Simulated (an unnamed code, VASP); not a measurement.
Given: the input of a run of the unnamed code on CaH2O2 (Portlandite).

The input input.yaml:

```yaml
crystal:
  lattice:
    - [3.589, 0.0, 0.0]
    - [-1.7945, 3.1081651742, 0.0]
    - [0.0, 0.0, 4.911]
  atoms:
    - { symbol: Ca, position: [0.0, 0.0, 0.0] }
    - { symbol: O, position: [0.6666666667, 0.3333333333, 0.2341] }
    - { symbol: O, position: [0.3333333333, 0.6666666667, 0.7659] }
    - { symbol: H, position: [0.6666666667, 0.3333333333, 0.4285] }
    - { symbol: H, position: [0.3333333333, 0.6666666667, 0.5715] }
hamiltonian:
  xc: lda
  pseudopotentials: { kind: paw }
kpoints:
  mp_grid: { grid: [9, 9, 6] }
scf:
  occupations: { method: fermi_dirac, width: 0.05 }
output:
  forces: true
  stress: true
  eigenvalues: true
  efg: {}
```

Potentials or basis: unnamed-code PAW.

Run with:

```bash
$ dft run input.yaml --threads 2 --pin off --max-ram 5632MiB --backend cpu --events-out ev --progress --plain --runs-dir out
```

Problem. Set up the same calculation for VASP 6.6.1. Potentials there: VASP PAW LDA potentials, release 64 (Ca_sv_GW, O_GW, H_GW).

Solution. As run (the cutoff follows the program's own potentials):

The input INCAR:

```
  ALGO = Fast
  EDIFF = 1E-8
  ENCUT = 600
  GGA = CA
  ISIF = 2
  ISMEAR = -1
  LASPH = T
  LCHARG = F
  LEFG = T
  LREAL = F
  LWAVE = F
  NELM = 60
  PREC = Accurate
  SIGMA = 0.05
```

The input KPOINTS:

```
k-points
0
Gamma
  9 9 6
```

The input POSCAR:

```
CaH2O2
1.0
    3.5890000000      0.0000000000      0.0000000000
   -1.7945000000      3.1081651742      0.0000000000
    0.0000000000      0.0000000000      4.9110000000
Ca O H
1 2 2
Direct
    0.0000000000      0.0000000000      0.0000000000
    0.6666666667      0.3333333333      0.2341000000
    0.3333333333      0.6666666667      0.7659000000
    0.6666666667      0.3333333333      0.4285000000
    0.3333333333      0.6666666667      0.5715000000
```

Potentials or basis: VASP PAW LDA potentials, release 64 (Ca_sv_GW, O_GW, H_GW).

Run with:

```bash
$ cat potpaw_LDA.64/Ca_sv_GW/POTCAR potpaw_LDA.64/O_GW/POTCAR potpaw_LDA.64/H_GW/POTCAR > POTCAR
$ mpirun -np 1 vasp_std > vasp.out
```

Both were run:

|  | VASP | unnamed code | unnamed code less VASP |
| --- | --- | --- | --- |
| gap on the k mesh at the Fermi level (eV) | 3.95 | 3.96 | +0.009 |
| least direct gap on the mesh (eV) | 3.95 | 3.96 | +0.009 |
| pressure (GPa) | -2.8 | -2.6 | +0.15 |
| largest component of the traceless stress (GPa) | 5.00 | 4.43 | -0.567 |
| rms of the force components (eV/Å) | 0.679 | 0.620 | -0.0593 |
| Vzz of the field gradient on the site that differs most (V/Å²) | 47.6 | 48.9 | +1.32 |

Atom by atom the forces differ by 0.060 eV/Å (rms over components).

Caveats: forces of over 1 eV/Å show positions far from the minimum, so gaps and moduli don't describe the material at rest; an odd mesh through Γ misses points on the zone boundary, where band edges often lie (VASP); odd divisions of the mesh miss points on the zone boundary, where band edges often lie, so the gap on the mesh can be too wide (unnamed code); the pressure holds a Pulay correction of +0.7 GPa for the finite cutoff (unnamed code); the PAW data sets come from PBE, with cores solved anew for the run's functional, which leaves a small shift of forces and pressure (unnamed code). As with any semilocal functional, this LDA gap is likely too small.

Run times:

- unnamed code: 1.8 s of wall time on 2 threads of an Arm Neoverse V2, started by `dft run input.yaml --threads 2 --pin off --max-ram 5632MiB --backend cpu --events-out ev --progress --plain --runs-dir out`.

Each time is that of a single run on a shared host, so it is rough. A time includes anything else that the run computed. The unnamed code was a development build.
